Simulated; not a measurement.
Run this with the program through its Python package and show what comes out.

`hybrid_snse.py`:
```python
"""Band gap of SnSe from semilocal and hybrid functionals."""

from dataclasses import dataclass

import dft as az
import numpy as np


@dataclass(frozen=True)
class Options:
    kmesh: tuple[int, ...] = (4, 4, 2)
    max_iterations: int = 65


cfg = Options()


def count_gap(report):
    # lowest empty less highest filled band, counting bands; zero where they overlap
    return max(report.get("gap_by_band_count_ev") or 0.0, 0.0)

snse = (
    az.Lattice.from_parameters(4.285327, 4.285327, 10.990692, alpha=90.0, beta=90.0, gamma=90.0)
    .atom("Sn", (0.14266371, 0.0, 0.09105555))
    .atom("Sn", (0.0, 0.14266371, 0.89963658))
    .atom("Se", (0.14266371, 0.0, 0.77070037))
    .atom("Se", (0.0, 0.14266371, 0.21999176))
)

calculation = snse.calculation()
calculation = calculation.occupations(az.OccupationsMethod.FIXED)
calculation = calculation.basis(17 * az.Ha)
calculation = calculation.kpoints(*cfg.kmesh)
calculation = calculation.scf(max_iterations=cfg.max_iterations)
calculation = calculation.band_table()
rows = []
for value in ["pbesol", "r2scan", "b3lyp"]:
    data = calculation.functional(value).run(threads=1, pin="off").report
    width = data["fermi_energy_ev"] - min(e for e in data["eigenvalues_ev"][0] if e > data["fermi_energy_ev"] - 10)
    rows.append((value, count_gap(data), width, data.get("hybrid", {}).get("n_outer", 0), data["n_iterations"]))
lines = [",".join(["functional", "gap by band count eV", "E_F less lowest level within 10 eV (first k)", "exchange loops", "iterations"])] + [",".join(f"{v:.4f}" if isinstance(v, float) else str(v) for v in row) for row in rows]
print("\n".join(lines))
with open("hybrid.csv", "w") as handle:
    handle.write("\n".join(lines) + "\n")
```

`python hybrid_snse.py` gives:
```text
DeckWarning: basis.ecutwfc = 462.593566181796 eV is below the records' recommended 500 eV, and the density's cutoff is lower with it unless basis.ecutrho_ratio is high enough to keep the records' density cutoff: compare with a run at a higher cutoff
functional,gap by band count eV,E_F less lowest level within 10 eV (first k),exchange loops,iterations
pbesol,0.5441,8.4081,0,8
r2scan,0.6774,8.7027,0,8
b3lyp,1.5867,9.1209,2,15
```
(Warnings from the package without file and line.)

Notes:
- The input holds a mistake (Cartesian positions are read as fractions), so what it prints is no property of SnSe.
- The cell holds layers, chains or clusters in vacuum, no bulk phase.
- The computed bands are complete only to about 4.5 eV above the Fermi level.
- Under fixed occupations the level called the Fermi level is the highest filled one on the SCF mesh; off the mesh a filled band can lie a little above it.
- Points of the mesh across the vacuum add cost only.
- This cell is a computed structure, which may not be the phase found in nature.
- Gaps and levels are Kohn-Sham values on a finite set of k-points, without spin-orbit coupling.
- Gaps are read on a coarse mesh, so the true band edges can lie between its points. Spin-orbit coupling is left out, which matters for heavy elements.
- Timing: 4.8 min on 1 thread of Arm Neoverse V1 (shared host), peak memory 2.4 GiB.
